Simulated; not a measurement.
TaRu: the effect of functional

TaRu:

```
CELL_PARAMETERS angstrom
3.14393 0.00000 0.00000
0.00000 3.14393 0.00000
0.00000 0.00000 3.14393
ATOMIC_POSITIONS crystal
Ta 0.50000 0.50000 0.50000
Ru 0.00000 0.00000 0.00000
```

The cell isn't the ideal one: volume scaled by 0.96.

Alike in all runs:

```yaml
Program: an electronic-structure code
Task: single point
Potentials_or_basis: built-in PAW
k_mesh: 8 × 8 × 8
Occupations: fermi-dirac, width 0.05 eV
Spin: no spin polarisation
```

Problem. One run gave: pressure -6.2 GPa. Which functional did it use?
A. PBEsol
B. LDA
C. r2SCAN

Solution. B.

```csv
functional,cutoff,pressure (GPa)
LDA,420 eV (not typed: the program's choice for these potentials),-6.2
PBEsol,420 eV (not typed: the program's choice for these potentials),-0.6
r2SCAN,500 eV (not typed: the program's choice for these potentials),3.1
```

Caveats: the PAW data sets come from PBE, with cores solved anew for the run's functional, which leaves a small shift of forces and pressure.

Runs at the PBE level aren't shown here.

Wall-clock times with 2 atoms in the input: PBEsol single point, 5.7 s; LDA single point, 5.8 s; r2SCAN single point, 9.4 s. They ran on 2 threads of Intel Xeon at 2.5 GHz (Skylake/Cascade Lake). The times give a sense of scale, and aren't a controlled comparison. The hosts were shared with other jobs. The program was a development build.
